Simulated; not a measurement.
# Ga: the change of pressure with volume scale

Periodic Kohn-Sham DFT of a crystal at fixed atoms, scaled to volume_scale times the given cell; pressure positive in compression, energy less spherical unpolarised free atoms, largest_vzz the field gradient of largest size among the nuclei. The results are calculated, by an electronic-structure code.

The cell before it is scaled or strained (space group C2/c, No. 15):
```
CELL_PARAMETERS angstrom
1.38300 -4.02650 0.00000
1.38300 4.02650 0.00000
-0.11740 0.00000 3.32990
ATOMIC_POSITIONS crystal
Ga 0.86900 0.13100 0.25000
Ga 0.13100 0.86900 0.75000
```

Settings of every row: method frozen-core PAW; functional PBE; relativity scalar; k mesh 14x14x11; filling fermi-dirac; smearing width 0.05 eV; wave cutoff 420 eV; paw set soft_2.

Atom start moment: 0 on all atoms.

Limits: no gap: field gradients move with the k mesh.

```
row  volume scale  V (Å³/atom)  pressure (GPa)  largest V_zz (1e21 V/m^2)
  1        0.9405        17.44             5.9                      2.886
  2          0.98       18.172           2.984                      2.731
  3             1       18.543               ?                          ?
  4          1.02       18.914           0.656                      2.592
  5          1.06       19.656          -1.136                       2.46
```

Question: what pressure should row 3 give?

Worked fit of pressure. Take u = (V_r/V)^(2/3) − 1 with V_r = 18.543 Å³ an atom, which is twice the finite (Eulerian) strain; such expansions in the strain, on which the Birch-Murnaghan equation of state is built, carry the rest volume and the bulk modulus. The shown rows have u = 0.04173, 0.01356, -0.01312, -0.03811. Least squares give pressure = 1.7477 + 87.054 × u + 298.49 × u² GPa; a straight line predicts inner rows, each left out in turn, worse (root mean square 0.3 against 0.0021 GPa). The rows lie off it by 0.000, 0.001, -0.001, 0.000. The pressure vanishes at u = -0.0217, or V = 19.16 Å³ an atom, and there the bulk modulus at fixed shape and fractions is B = −V dP/dV = (2/3)(1 + u) dP/du = 48.3 GPa. Letting shape and atoms relax would as a rule lower it, by much in layered, chain or molecular crystals. The withheld row has u = 0, so the fit gives 1.7477 + 87.054 × (0) + 298.49 × (0)² = 1.748 GPa.

The calculation gave 1.744 GPa. The fit lies 0.004 GPa (0.057 % of the column's range) above it; its largest miss of a shown row is 0.001 GPa.

The other values of row 3: largest V_zz 2.657 1e21 V/m^2.

Time and hardware: 5 timed runs behind this (inputs of 2 atoms) took 20 to 57 s of wall time each (median 24 s), on one thread (processor not recorded). The program was a development build.
